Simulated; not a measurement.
**CsSnI3: the effect of functional**

CsSnI3:

```
Cs I Sn
1.0
     6.20570    0.00000    0.00000
     0.00000    6.20570    0.00000
     0.00000    0.00000    6.20570
Cs I Sn
1 3 1
Direct
  0.00000 0.00000 0.00000
  0.50000 0.50000 0.00000
  0.50000 0.00000 0.50000
  0.00000 0.50000 0.50000
  0.50000 0.50000 0.50000
```

Alike in all runs:

| Property | Result |
| --- | --- |
| Program | unnamed code |
| Task | band structure |
| Potentials or basis | all-electron LAPW, scalar-relativistic |
| Cutoff | 174 eV (chosen from the basis error) |
| Basis error allowed | 0.002 eV/atom |
| k mesh | 5 × 5 × 5 |
| Occupations | fermi-dirac, width 0.05 eV |
| Spin | no spin polarisation |

| functional | pressure (GPa) |
| --- | --- |
| PBEsol | ? |
| LDA | -1.6 |
| r2SCAN | 0.0 |

Problem. What does the run with functional PBEsol give?

Solution. Pressure -0.7 GPa.

Caveats: the cell was measured hot, at 500 K.

Runs at the PBE level aren't shown here.

Wall-clock times with 5 atoms in the input: PBEsol band structure, 7.8 s; LDA band structure, 8.3 s; r2SCAN band structure, 10 s. They ran on 4 threads of Intel Xeon 6975P-C (Granite Rapids). Each time covers all that its run computed. The hosts were shared with other jobs. The program was a development build.
